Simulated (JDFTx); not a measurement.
## AgI under changes of volume

One of the cells (29.346 Å³/atom); the others are scaled copies at fixed shape and fractional positions:

```
I Ag
1.0
     0.00000    3.08450    3.08450
     3.08450    0.00000    3.08450
     3.08450    3.08450    0.00000
I Ag
1 1
Cartesian
  3.0845 3.0845 3.0845
  0.0000 0.0000 0.0000
```

Measurements of this composition are mostly on another form, of space group No. 229.

- Program: JDFTx 1.7.0 (patched build)
- Functional: PBEsol
- Potentials or basis: PseudoDojo-SR-PBEsol-0.4.1-standard with smoothed tails
- Cutoff: 1116 eV
- Density cutoff: 8925 eV
- k mesh: 8 × 8 × 8
- Occupations: fermi-dirac, width 0.05 eV
- Spin: no spin polarisation

| volume (Å³/atom) | energy over the lowest point (meV/atom) | pressure (GPa) | gap on the mesh (eV) |
| --- | --- | --- | --- |
| 27.586 | 0.00 | -1.1 | 0.46 |
| 28.173 | 5.45 | -1.9 | 0.52 |
| 28.759 | 13.66 | -2.6 | 0.58 |
| 29.346 | 24.27 | -3.3 | 0.63 |
| 29.933 | 36.93 | -3.8 | 0.68 |
| 30.520 | 51.35 | -4.2 | 0.73 |
| 31.107 | ? | ? | ? |

Task: What does the run at 31.107 Å³/atom give?

Result: Energy over the lowest point 67.35 meV/atom; pressure -4.6 GPa; gap on the mesh 0.78 eV.

Worked out: A Birch-Murnaghan fit of order 3 (a polynomial in V^(-2/3)) to the other rows has its minimum at 26.93 Å³/atom, just outside them, with B0 = V·E''(V) = 47 GPa and B' = 5.7. It gives 67.27 meV/atom at 31.107 Å³/atom, against the run's 67.35, and -dE/dV = -4.5 GPa, against -4.6. A straight line through the other rows of the gap, of slope 2.66 eV per unit of ln V, extrapolates to 0.78 eV, against the run's 0.78.

Energies are extrapolated to zero smearing.

Caveats: spin-orbit coupling is left out, which moves the levels of the heavy elements.

A mesh can miss the band edges.

Cost: 7 timed runs behind this (PBEsol equation of state; inputs of 2 atoms) needed 96 s to 2.3 min of wall time each (median 1.8 min), on one thread of Intel Xeon Platinum 8375C (Ice Lake). Launch command: `jdftx -c 1 -i AgI.in -o AgI.out`. The hosts were shared, so the times are rough.
